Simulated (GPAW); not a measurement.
A run of GPAW 26.7.0 is set up as follows.

File run.py:

```python
from ase import Atoms
from ase.filters import FrechetCellFilter
from ase.io import write
from ase.optimize import BFGS
from gpaw import GPAW, PW, setup_paths

setup_paths.insert(0, '.')

atoms = Atoms(['Te', 'Te', 'Zr', 'Zr', 'Si', 'Si'],
              cell=[[3.69, 0.0, 0.0],
                    [0.0, 3.69, 0.0],
                    [0.0, 0.0, 9.56]],
              scaled_positions=[[0.5, 0.0, 0.36],
                                [0.0, 0.5, 0.64],
                                [0.5, 0.0, 0.77],
                                [0.0, 0.5, 0.23],
                                [0.5, 0.5, 0.0],
                                [0.0, 0.0, 0.0]],
              pbc=True)

calc = GPAW(mode=PW(600),
            xc='PBEsol',
            kpts={'size': (5, 5, 2), 'gamma': True},
            occupations={'name': 'fermi-dirac', 'width': 0.05},
            nbands=41,
            convergence={'density': 1e-06, 'energy': 1e-06, 'eigenstates': 1e-10},
            maxiter=150,
            txt='gpaw.txt')
atoms.calc = calc
opt = BFGS(FrechetCellFilter(atoms), trajectory='relax.traj', logfile='-')
done = opt.run(fmax=0.02, steps=40)
calc.write('gs.gpw')
write('result.traj', atoms)
print('Converged:', done)
print('Cell:', atoms.cell.cellpar().round(4))
print('Volume:', round(atoms.get_volume(), 4))
print(atoms.get_scaled_positions().round(5))
```

Potentials or basis: PAW data sets generated in the run's folder for this functional, pw.

The run is started by

```bash
$ gpaw-setup -f PBEsol Si Te Zr
$ OMP_NUM_THREADS=1 python run.py
```

Problem. Estimate the space group after relaxing (to 0.05 Å).

Solution. P4/nmm (No. 129).

Problem. Estimate the relaxed volume.

Solution. 21.22 Å³/atom.

Step by step:
```tsv
step	energy change (eV)	largest force (eV/Å)	pressure (GPa)	volume (Å³)
1	0.0000	1.0558	-2.83	130.17
2	-0.0362	0.8182	-2.53	129.81
3	-0.0923	0.1687	-1.02	128.32
4	-0.0943	0.1275	-0.98	128.27
5	-0.0976	0.0489	-0.56	127.82
6	-0.0986	0.0404	-0.17	127.44
7	-0.0987	0.0165	-0.03	127.30
```

Caveat: the real-space grid changes only in steps as the cell moves.

Cost: the PBEsol cell relaxation behind this (6 atoms in its input) took 3.7 min of wall time on one thread of AMD EPYC 7B13 (Zen 3). The host was shared, so the time is rough.
